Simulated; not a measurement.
# Ti3AlC: how settings move the results

This session on Ti3AlC sets out to relax the cell with several choices of functional.

Computed with an electronic-structure code (DFT PBE, scalar-relativistic, plane waves, PAW for the base; runs at other levels say so in their headings and inputs, unless a step's input says otherwise).

1 further run of the same task is left out (set aside as unsound or not needed).

## Step 1: Starting point

Symmetry: Pm-3m, No. 221, cubic system. The conventional cell has a = 4.170 Å, b = 4.170 Å, c = 4.170 Å, α = 90.00°, β = 90.00°, γ = 90.00°. Ti (site symmetry 4/mmm) is surrounded by 2 C at 2.08 Å. Al (site symmetry m-3m) is surrounded by 12 Ti at 2.95 Å. C (site symmetry m-3m) is surrounded by 6 Ti at 2.08 Å.

As a file:

```cif
data_structure
_symmetry_space_group_name_H-M 'P 1'
_symmetry_Int_Tables_number 1
_cell_length_a 4.1699
_cell_length_b 4.1699
_cell_length_c 4.1699
_cell_angle_alpha 90.000
_cell_angle_beta 90.000
_cell_angle_gamma 90.000
_cell_volume 72.51
loop_
_atom_site_label
_atom_site_type_symbol
_atom_site_fract_x
_atom_site_fract_y
_atom_site_fract_z
_atom_site_occupancy
Ti1 Ti 0.50000 0.50000 0.00000 1
Ti2 Ti 0.50000 0.00000 0.50000 1
Ti3 Ti 0.00000 0.50000 0.50000 1
Al1 Al 0.00000 0.00000 0.00000 1
C1 C 0.50000 0.50000 0.50000 1
```

Source of the structure: the Materials Project (structure only). It is taken as it stands there.

## Step 2: The base run, which the others are set against

input.yaml reads:

```yaml
crystal:
  lattice:
    - [4.16993733, 0.0, 0.0]
    - [0.0, 4.16993733, 0.0]
    - [0.0, 0.0, 4.16993733]
  atoms:
    - { symbol: Ti, position: [0.5, 0.5, 0.0] }
    - { symbol: Ti, position: [0.5, 0.0, 0.5] }
    - { symbol: Ti, position: [0.0, 0.5, 0.5] }
    - { symbol: Al, position: [0.0, 0.0, 0.0] }
    - { symbol: C, position: [0.5, 0.5, 0.5] }
basis:
  ecutwfc: 420
kpoints:
  mp_grid: { grid: [8, 8, 8] }
hamiltonian:
  xc: pbe
scf:
  occupations: { method: gaussian, width: 0.1 }
output:
  forces: true
  stress: true
  eigenvalues: true
  populations: true
```


## Step 3: Relaxation, functional: LDA

Edit input.yaml of step 2 so:

```diff
@@ -16,3 +16,3 @@
 hamiltonian:
-  xc: pbe
+  xc: lda
 scf:
@@ -23,2 +23,6 @@
   eigenvalues: true
-  populations: true
+relax:
+  adjacent_minimum: "off"
+  f_tol: 0.01
+  max_steps: 60
+  cell: { stress_tol: 0.05 }
```

On the command line:

```
> dft run input.yaml --threads 1 --pin off --max-ram 2560MiB --backend cpu --events-out ev --progress --plain --runs-dir out
```

What it wrote:

```text
Warning: RAYON_NUM_THREADS=1 ignored (pool sized by the plan → 1); use --threads N
Engine: dft, x86_64-unknown-linux-gnu
Pseudopotentials: kind: paw
Pseudopotential: Ti, paw, valence charge 12, recommended cutoff 420 eV (normal), Ti.paw
Pseudopotential: Al, paw, valence charge 3, recommended cutoff 420 eV (normal), Al.paw
Pseudopotential: C, paw, valence charge 4, recommended cutoff 420 eV (normal), C.paw
Functional definition: SPW92
  exchange = slater_x
  correlation = pw_c
Crystal: 5 atoms, lattice volume = 72.508 Å³
Basis set: ecut = 420 eV, 1365 PW (Γ)
Bands: 27, of which v1, the nominal top of the filled ones, is band 22 counted from 1 (21 counted from 0)
Symmetry: 48 space group operations
Space group: Pm-3m (ITA 221), of the structure as read, at distance tolerance 4.2e-5 Å
k-points: 35 of 512
Non-local potential: Ti, projectors of the file, l = 0: 3, l = 1: 2, l = 2: 3, l = 3: 1
Non-local potential: Al, projectors of the file, l = 0: 2, l = 1: 2, l = 2: 1
Non-local potential: C, projectors of the file, l = 0: 2, l = 1: 2, l = 2: 1
PAW form: soft (Blöchl's): semilocal exchange-correlation on the pseudo side does not see the compensation charge
PAW frozen core: Ti, regenerated for the run's functional, and the local potential with it (the file was generated under x = pbe(κ = 0.804, μ = 0.2195149727645171), c = pbe(β = 0.06672455060314922))
PAW frozen core: Al, regenerated for the run's functional, and the local potential with it (the file was generated under x = pbe(κ = 0.804, μ = 0.2195149727645171), c = pbe(β = 0.06672455060314922))
PAW frozen core: C, regenerated for the run's functional, and the local potential with it (the file was generated under x = pbe(κ = 0.804, μ = 0.2195149727645171), c = pbe(β = 0.06672455060314922))
PAW one-centre angular grid: Ti, 590 points (default); XC on 64 Gauss nodes
PAW one-centre angular grid: Al, 110 points (default); XC on 64 Gauss nodes
PAW one-centre angular grid: C, 110 points (default); XC on 64 Gauss nodes
Initial density: superposition of atomic densities (neutral atoms: chi_scale 0, normalization atom), corrected by the library's trained network
Initial wavefunctions: pseudopotential atomic-orbital guess
Functional: x = slater, c = lda
SCF iter   1: F=—  HF=-8109.966457 eV  |F-HF|=—  |Δ(HF+E_count)|=         —  Δρ=9.05e-3  dr2=8.51e-2  ethr=1.77e-3  ⟨swp⟩=4.8  Hψ=3925  notcnv=0
preconditioner: auto → Kerker (q_TF=auto, 2.501 Å⁻¹)  [metal: Δε(μ)=0.039 eV  Ē_g=4.543 eV  σ=0.100 eV  W_gap=0.21  n_scr=18 (ndim 8)  ℏωp=19.0 eV  f_vac=0.000  D(μ)=3.12/eV (n_scr^D=26)]
SCF iter   2: F=—  HF=-8109.949711 eV  |F-HF|=—  |Δ(HF+E_count)|=   1.67e-2  Δρ=3.97e-3  dr2=1.11e-2  ethr=1.98e-4  ⟨swp⟩=2.0  Hψ=1358  notcnv=0
SCF iter   3: F=—  HF=-8109.947472 eV  |F-HF|=—  |Δ(HF+E_count)|=   2.24e-3  Δρ=1.24e-3  dr2=8.15e-4  ethr=2.59e-5  ⟨swp⟩=2.0  Hψ=1114  notcnv=0  defer=1
SCF iter   4: F=—  HF=-8109.947334 eV  |F-HF|=—  |Δ(HF+E_count)|=   1.37e-4  Δρ=3.38e-4  dr2=4.86e-5  ethr=1.89e-6  ⟨swp⟩=2.0  Hψ=1153  notcnv=0  defer=1
SCF iter   5: F=—  HF=-8109.947324 eV  |F-HF|=—  |Δ(HF+E_count)|=   1.03e-5  Δρ=5.86e-5  dr2=1.79e-6  ethr=1.13e-7  ⟨swp⟩=2.5  Hψ=1411  notcnv=0  defer=1
SCF iter   6: F=-8109.947324 eV  HF=-8109.947324 eV  |F-HF|=4.29e-8  |Δ(HF+E_count)|=   3.24e-7  Δρ=7.70e-6  dr2=6.09e-8  ethr=2.33e-10  ⟨swp⟩=5.1  Hψ=3572  notcnv=0
SCF 1 converged in 6 iterations: F = -8109.947324 eV  dr2 = 6.09e-8
relax step   1: F+E_penalty+E_count = -8109.94732367 eV  Δ(F+E_penalty+E_count) = +0.000e0 eV  max|allowed force component| = 3.638e-29 eV/Å  Δτ_max = 0.0000 Å  P = -7.308 GPa  Ω = 72.508 Å³  (6 SCF iters, dr2 threshold 1.00e-7 eV, accepted)
Crystal: 5 atoms, lattice volume = 68.635 Å³
Basis set: ecut = 420 eV, 1357 PW (Γ)
Initial density: handed on by an earlier stage of this run
Initial wavefunctions: those handed on with the density
iter 1 solved again at ethr=2.40e-4 eV; its pass at ethr=3.10e-3 eV (dr2=1.03e-1 eV) is discarded
SCF iter   1: F=—  HF=-8110.049740 eV  |F-HF|=—  |Δ(HF+E_count)|=         —  Δρ=9.78e-3  dr2=1.09e-1  ethr=2.40e-4  ⟨swp⟩=1.0  Hψ=5171  notcnv=0
preconditioner: auto → Kerker (q_TF=auto, 2.524 Å⁻¹)  [metal: Δε(μ)=0.016 eV  Ē_g=4.860 eV  σ=0.100 eV  W_gap=0.09  n_scr=18 (ndim 8)  ℏωp=19.5 eV  f_vac=0.000  D(μ)=2.99/eV (n_scr^D=26)]
SCF iter   2: F=—  HF=-8110.028421 eV  |F-HF|=—  |Δ(HF+E_count)|=   2.13e-2  Δρ=2.77e-3  dr2=1.25e-2  ethr=2.40e-4  ⟨swp⟩=2.0  Hψ=1234  notcnv=0
SCF iter   3: F=—  HF=-8110.025897 eV  |F-HF|=—  |Δ(HF+E_count)|=   2.52e-3  Δρ=8.93e-4  dr2=1.31e-3  ethr=2.90e-5  ⟨swp⟩=2.0  Hψ=1174  notcnv=0
SCF iter   4: F=—  HF=-8110.025541 eV  |F-HF|=—  |Δ(HF+E_count)|=   3.56e-4  Δρ=2.90e-4  dr2=1.05e-4  ethr=3.05e-6  ⟨swp⟩=2.0  Hψ=1227  notcnv=0
SCF iter   5: F=—  HF=-8110.025502 eV  |F-HF|=—  |Δ(HF+E_count)|=   3.91e-5  Δρ=6.98e-5  dr2=2.93e-6  ethr=2.45e-7  ⟨swp⟩=2.0  Hψ=1259  notcnv=0
SCF iter   6: F=-8110.025501 eV  HF=-8110.025501 eV  |F-HF|=3.27e-8  |Δ(HF+E_count)|=   5.74e-7  Δρ=9.25e-6  dr2=6.64e-8  ethr=1.16e-9  ⟨swp⟩=6.3  Hψ=3854  notcnv=0
SCF 2 converged in 6 iterations: F = -8110.025501 eV  dr2 = 6.64e-8
relax step   2: F+E_penalty+E_count = -8110.02550124 eV  Δ(F+E_penalty+E_count) = -7.818e-2 eV  max|allowed force component| = 6.888e-30 eV/Å  Δτ_max = 0.0000 Å  P = +1.496 GPa  Ω = 68.635 Å³  energy of the carried Pulay correction = +3.051e-3 eV  (6 SCF iters, dr2 threshold 5.00e-7 eV, accepted)
Crystal: 5 atoms, lattice volume = 69.264 Å³
iter 1 solved again at ethr=8.01e-6 eV; its pass at ethr=3.10e-3 eV (dr2=3.44e-3 eV) is discarded
SCF iter   1: F=—  HF=-8110.028434 eV  |F-HF|=—  |Δ(HF+E_count)|=         —  Δρ=1.67e-3  dr2=3.26e-3  ethr=8.01e-6  ⟨swp⟩=1.8  Hψ=4724  notcnv=0
preconditioner: auto → Kerker (q_TF=auto, 2.520 Å⁻¹)  [metal: Δε(μ)=0.014 eV  Ē_g=4.744 eV  σ=0.100 eV  W_gap=0.08  n_scr=18 (ndim 8)  ℏωp=19.4 eV  f_vac=0.000  D(μ)=2.98/eV (n_scr^D=26)]
SCF iter   2: F=—  HF=-8110.027799 eV  |F-HF|=—  |Δ(HF+E_count)|=   6.35e-4  Δρ=4.90e-4  dr2=3.95e-4  ethr=7.59e-6  ⟨swp⟩=2.0  Hψ=1161  notcnv=0
SCF iter   3: F=—  HF=-8110.027714 eV  |F-HF|=—  |Δ(HF+E_count)|=   8.45e-5  Δρ=1.48e-4  dr2=3.59e-5  ethr=9.18e-7  ⟨swp⟩=2.0  Hψ=1183  notcnv=0
SCF iter   4: F=—  HF=-8110.027704 eV  |F-HF|=—  |Δ(HF+E_count)|=   9.92e-6  Δρ=5.47e-5  dr2=3.80e-6  ethr=8.36e-8  ⟨swp⟩=2.0  Hψ=1206  notcnv=0
iter 5 did not close the SCF: its close was put off for the readings that it lacked (scf_convergence_deferred on its scf_iter line)
SCF iter   5: F=-8110.027703 eV  HF=-8110.027703 eV  |F-HF|=6.62e-8  |Δ(HF+E_count)|=   1.35e-6  Δρ=1.41e-5  dr2=1.16e-7  ethr=8.84e-9  ⟨swp⟩=2.0  Hψ=1251  notcnv=0
SCF iter   6: F=-8110.027703 eV  HF=-8110.027703 eV  |F-HF|=1.39e-9  |Δ(HF+E_count)|=   1.88e-8  Δρ=1.80e-6  dr2=2.47e-9  ethr=2.69e-10  ⟨swp⟩=1.9  Hψ=3231  notcnv=0
SCF 3 converged in 6 iterations: F = -8110.027703 eV  dr2 = 2.47e-9
relax step   3: F+E_penalty+E_count = -8110.02770286 eV  Δ(F+E_penalty+E_count) = -2.202e-3 eV  max|allowed force component| = 8.730e-30 eV/Å  Δτ_max = 0.0000 Å  P = -0.104 GPa  Ω = 69.264 Å³  energy of the carried Pulay correction = +2.544e-3 eV  (6 SCF iters, dr2 threshold 5.00e-7 eV, accepted)
Crystal: 5 atoms, lattice volume = 69.223 Å³
iter 1 solved again at ethr=3.37e-8 eV; its pass at ethr=3.10e-3 eV (dr2=1.45e-5 eV) is discarded
SCF iter   1: F=—  HF=-8110.027752 eV  |F-HF|=—  |Δ(HF+E_count)|=         —  Δρ=1.09e-4  dr2=1.39e-5  ethr=3.37e-8  ⟨swp⟩=2.3  Hψ=5066  notcnv=0
preconditioner: auto → Kerker (q_TF=auto, 2.520 Å⁻¹)  [metal: Δε(μ)=0.014 eV  Ē_g=4.759 eV  σ=0.100 eV  W_gap=0.08  n_scr=18 (ndim 8)  ℏωp=19.5 eV  f_vac=0.000  D(μ)=2.98/eV (n_scr^D=26)]
SCF iter   2: F=—  HF=-8110.027750 eV  |F-HF|=—  |Δ(HF+E_count)|=   2.71e-6  Δρ=3.15e-5  dr2=1.62e-6  ethr=3.24e-8  ⟨swp⟩=2.0  Hψ=1170  notcnv=0
SCF iter   3: F=—  HF=-8110.027749 eV  |F-HF|=—  |Δ(HF+E_count)|=   3.39e-7  Δρ=9.59e-6  dr2=1.55e-7  ethr=3.76e-9  ⟨swp⟩=2.0  Hψ=1175  notcnv=0
iter 4 did not close the SCF: its close was put off for the readings that it lacked (scf_convergence_deferred on its scf_iter line)
SCF iter   4: F=-8110.027749 eV  HF=-8110.027749 eV  |F-HF|=1.59e-8  |Δ(HF+E_count)|=   4.25e-8  Δρ=4.08e-6  dr2=1.99e-8  ethr=3.61e-10  ⟨swp⟩=2.0  Hψ=1171  notcnv=0
iter 5 did not close the SCF: its close was put off for the readings that it lacked (scf_convergence_deferred on its scf_iter line)
SCF iter   5: F=-8110.027749 eV  HF=-8110.027749 eV  |F-HF|=2.96e-10  |Δ(HF+E_count)|=   7.09e-9  Δρ=9.72e-7  dr2=5.43e-10  ethr=4.62e-11  ⟨swp⟩=2.0  Hψ=1275  notcnv=0
SCF iter   6: F=-8110.027749 eV  HF=-8110.027749 eV  |F-HF|=3.64e-12  |Δ(HF+E_count)|=  8.55e-11  Δρ=1.09e-7  dr2=7.30e-12  ethr=1.26e-12  ⟨swp⟩=1.0  Hψ=2834  notcnv=0
SCF 4 converged in 6 iterations: F = -8110.027749 eV  dr2 = 7.30e-12
relax step   4: F+E_penalty+E_count = -8110.02774923 eV  Δ(F+E_penalty+E_count) = -4.638e-5 eV  max|allowed force component| = 5.577e-29 eV/Å  Δτ_max = 0.0000 Å  P = -0.001 GPa  Ω = 69.223 Å³  energy of the carried Pulay correction = +2.577e-3 eV  (6 SCF iters, dr2 threshold 2.68e-8 eV, accepted)
Initial wavefunctions: pseudopotential atomic-orbital guess (no wavefunctions were taken with the density)
iter 1 solved again at ethr=9.29e-9 eV; its pass at ethr=3.10e-3 eV (dr2=3.99e-6 eV) is discarded
SCF iter   1: F=—  HF=-8110.025692 eV  |F-HF|=—  |Δ(HF+E_count)|=         —  Δρ=1.05e-4  dr2=1.40e-6  ethr=9.29e-9  ⟨swp⟩=3.4  Hψ=6559  notcnv=0
preconditioner: auto → Kerker (q_TF=auto, 2.520 Å⁻¹)  [metal: Δε(μ)=0.014 eV  Ē_g=4.758 eV  σ=0.100 eV  W_gap=0.08  n_scr=18 (ndim 8)  ℏωp=19.5 eV  f_vac=0.000  D(μ)=2.98/eV (n_scr^D=26)]
SCF iter   2: F=—  HF=-8110.025692 eV  |F-HF|=—  |Δ(HF+E_count)|=   5.01e-7  Δρ=5.46e-5  dr2=2.91e-7  ethr=3.25e-9  ⟨swp⟩=2.0  Hψ=1130  notcnv=0
SCF iter   3: F=—  HF=-8110.025692 eV  |F-HF|=—  |Δ(HF+E_count)|=   2.17e-7  Δρ=6.15e-6  dr2=6.63e-9  ethr=6.76e-10  ⟨swp⟩=2.0  Hψ=1135  notcnv=0
iter 4 did not close the SCF: its close was put off for the readings that it lacked (scf_convergence_deferred on its scf_iter line)
SCF iter   4: F=-8110.025692 eV  HF=-8110.025692 eV  |F-HF|=1.82e-12  |Δ(HF+E_count)|=   1.31e-9  Δρ=2.43e-7  dr2=3.33e-11  ethr=1.54e-11  ⟨swp⟩=2.0  Hψ=1267  notcnv=0
iter 5 did not close the SCF: its close was put off for the readings that it lacked (scf_convergence_deferred on its scf_iter line)
SCF iter   5: F=-8110.025692 eV  HF=-8110.025692 eV  |F-HF|=0.00e0  |Δ(HF+E_count)|=  1.00e-11  Δρ=5.57e-8  dr2=1.37e-12  ethr=1.00e-12  ⟨swp⟩=1.0  Hψ=945  notcnv=0
iter 6 did not close the SCF: its close was put off for the readings that it lacked (scf_convergence_deferred on its scf_iter line)
SCF iter   6: F=-8110.025692 eV  HF=-8110.025692 eV  |F-HF|=9.09e-13  |Δ(HF+E_count)|=  9.09e-13  Δρ=3.03e-8  dr2=7.49e-13  ethr=1.00e-12  ⟨swp⟩=1.0  Hψ=945  notcnv=0
iter 7 did not close the SCF: its close was put off for the readings that it lacked (scf_convergence_deferred on its scf_iter line)
SCF iter   7: F=-8110.025692 eV  HF=-8110.025692 eV  |F-HF|=0.00e0  |Δ(HF+E_count)|=  1.82e-12  Δρ=9.70e-9  dr2=6.31e-14  ethr=1.00e-12  ⟨swp⟩=1.0  Hψ=945  notcnv=0
SCF iter   8: F=-8110.025692 eV  HF=-8110.025692 eV  |F-HF|=3.64e-12  |Δ(HF+E_count)|=  3.64e-12  Δρ=1.67e-9  dr2=2.40e-15  ethr=1.00e-12  ⟨swp⟩=1.9  Hψ=2142  notcnv=0
SCF 5 converged in 8 iterations: F = -8110.025692 eV  dr2 = 2.40e-15
relax step   5: F+E_penalty+E_count = -8110.02569227 eV  Δ(F+E_penalty+E_count) = +2.057e-3 eV  max|allowed force component| = 8.651e-29 eV/Å  Δτ_max = 0.0000 Å  P = -0.048 GPa  Ω = 69.223 Å³  stress off target by 4.84e-2 GPa  SCF on the basis re-selected at this cell (its energy is not comparable with the rows above)  (8 SCF iters)
basis re-selected at this cell: Δ(F+E_penalty+E_count) = +2.057e-3 eV, ΔP = -0.047 GPa vs the last step (what re-selecting the basis moved, of the pressure what is left beyond the Pulay correction that the steps carried, after the strain that the cell walked since its last selection, with what the two solves' SCF thresholds leave and, on support functions, any second-order correction that the steps lacked; it is no measure of the basis error at this ecutwfc). This SCF's stress stands 4.84e-2 GPa from its target on what of the cell is left free (relax.cell.stress_tol is 5.00e-2 GPa) and its largest allowed force component is 8.65e-29 eV/Å (relax.f_tol is 1.00e-2 eV/Å): within both
SCF converged after 8 iterations
Free energy (F): -8110.025692 eV
Harris-Foulkes:  -8110.025692 eV  (|F-HF|=3.64e-12)
Internal energy: -8110.010776 eV  (E = F + TS)
E sigma→0 (E₀):  -8110.018234 eV
Entropy (-TS):   -0.014917 eV (-2.983 meV/atom)
Fermi energy:    12.741124 eV
--- Per-component energies (eV) ---
  E_band       = -448.245702
  E_kinetic    = 937.287667
  E_local      = -3025.333668  (includes V_loc(G=0)·N_el)
  E_nonlocal   = 73.138986
  E_hartree    = 1275.695874
  E_xc         = -381.034314
  E_vxc        = -458.786433  (∫ρ·V_xc dr)
  E_paw        = -3531.840409  (= ΣΔE_a)
  E_vpaw       = -525.944272  (= ΣTr[D̂ρ^β])
  E_aug_tail   = 0.000273  (compensation charges beyond the density's cutoff)
  E_ewald      = -3459.021583
  E_core_change = 1.096400  (= ΣΔE_core)
  E_smearing   = -0.014917  (= −TS)
  E_closure    = 0.000000  (closes the sum)
  Σ components = -8110.025692   (vs F -8110.025692, Δ=0.00e0)
--- Forces (eV/Å), atoms counted from 1 ---
  atom   1  Ti    -0.00000000     0.00000000    -0.00000000
  atom   2  Ti    -0.00000000     0.00000000     0.00000000
  atom   3  Ti     0.00000000    -0.00000000    -0.00000000
  atom   4  Al    -0.00000000     0.00000000     0.00000000
  atom   5  C      0.00000000    -0.00000000    -0.00000000
  max |Σ_I F_I| component: 1.56e-28 eV/Å
--- Stress (GPa, compression-positive) ---
       -0.048404       0.000000      -0.000000
        0.000000      -0.048404       0.000000
       -0.000000       0.000000      -0.048404
  P = ⅓ Tr σ = -0.0484 GPa (-0.484 kbar)
--- Band table (eV; the first three rows and the last of 35) ---
  k-point 0: bands = ["-43.4937", "-43.3519", "-43.3519", "-20.2987", "-20.2987", "-20.2987", "-19.9709", "-19.9709", "-19.9709", "-19.7909", "-19.7909", "-19.7909", "0.9129", "5.6967", "10.8711", "10.8711", "10.9482", "10.9482", "10.9482", "11.1280", "11.1280", "11.1280", "14.1934", "14.1934", "14.1934", "14.9927", "14.9927"]
  k-point 1: bands = ["-43.4889", "-43.3567", "-43.3518", "-20.2876", "-20.2876", "-20.2818", "-19.9745", "-19.9745", "-19.9724", "-19.8128", "-19.7988", "-19.7988", "1.0268", "5.8026", "10.2078", "10.7153", "10.7153", "11.0102", "11.1037", "11.1853", "11.2555", "11.2555", "14.0993", "14.1190", "14.1190", "14.1385", "14.9991"]
  k-point 2: bands = ["-43.4756", "-43.3700", "-43.3517", "-20.2580", "-20.2580", "-20.2328", "-19.9860", "-19.9860", "-19.9759", "-19.8738", "-19.8178", "-19.8178", "1.3279", "6.0713", "9.3158", "10.4251", "10.4251", "10.6872", "11.2822", "11.2822", "11.3394", "11.3953", "13.5480", "13.8574", "14.1318", "14.1318", "15.0011"]
  k-point 34: bands = ["-43.3984", "-43.3984", "-43.3984", "-20.5731", "-20.2317", "-20.2317", "-20.2317", "-19.8135", "-19.8135", "-19.8135", "-19.7704", "-19.7704", "3.8606", "7.3313", "7.3313", "7.3313", "7.4862", "11.3383", "11.3383", "11.3383", "12.8192", "12.8192", "12.8192", "13.2068", "13.2068", "13.2068", "14.7095"]
--- Relaxed structure (4 steps of the walk, 4 accepted, 1 SCFs on fresh bases) ---
  F+E_penalty+E_count = -8110.02569227 eV   max|allowed force component| = 8.651e-29 eV/Å   (the final SCF, on the basis selected at the relaxed cell)
  cell:  # Å, volume = 69.2231 Å³
    - [4.105982227640889, 2.407412430484045e-35, -5.7777898331617076e-34]
    - [2.808647835564719e-34, 4.105982227640889, 0.0]
    - [-5.456801509097168e-34, 0.0, 4.105982227640889]
  atoms:
    - { symbol: Ti, position: [0.49999999999999994, 0.49999999999999994, 3.3677338690052692e-37] }
    - { symbol: Ti, position: [0.49999999999999994, 1.2989830637490042e-36, 0.49999999999999994] }
    - { symbol: Ti, position: [-3.271512901352131e-36, 0.49999999999999994, 0.49999999999999994] }
    - { symbol: Al, position: [-1.3470935475550428e-36, 3.3677338688984363e-37, 5.7732580611484e-37] }
    - { symbol: C, position: [0.49999999999999994, 0.49999999999999994, 0.49999999999999994] }
```

It took 23 s on 1 thread of Intel Xeon at 2.70GHz, shared host; peak memory 0.4 GiB.

Relaxation path:

```
step  E - E(step 1) (eV/cell)  largest force component (eV/Å)  pressure (GPa)  volume (Å³)
   1                   0.0000                          0.0000           -7.31        72.51
   2                  -0.0782                          0.0000            1.50        68.64
   3                  -0.0804                          0.0000           -0.10        69.26
   4                  -0.0804                          0.0000            0.00        69.22
   5                  -0.0784                          0.0000           -0.05        69.22
```

Step 1 is the start. Step 5 repeats the geometry before it on a plane-wave basis chosen anew for that cell, so its energy need not be comparable with the rows above.

|  | before | after | change |
| --- | --- | --- | --- |
| a (Å) | 4.170 | 4.106 | -1.5 % |
| b (Å) | 4.170 | 4.106 | -1.5 % |
| c (Å) | 4.170 | 4.106 | -1.5 % |
| volume (Å³/atom) | 14.50 | 13.84 | -4.5 % |
| shortest distance (Å) | 2.085 | 2.053 | -1.5 % |
| space group (0.01 Å) | Pm-3m | Pm-3m | same |

Forces and stress were held to the start's 48 operations: a distortion of lower symmetry was not tested.

Read-out: -1622.0036 eV/atom at zero smearing, volume 13.84 Å³/atom and no gap on the mesh.

(Part 1 of 3 ends here.)
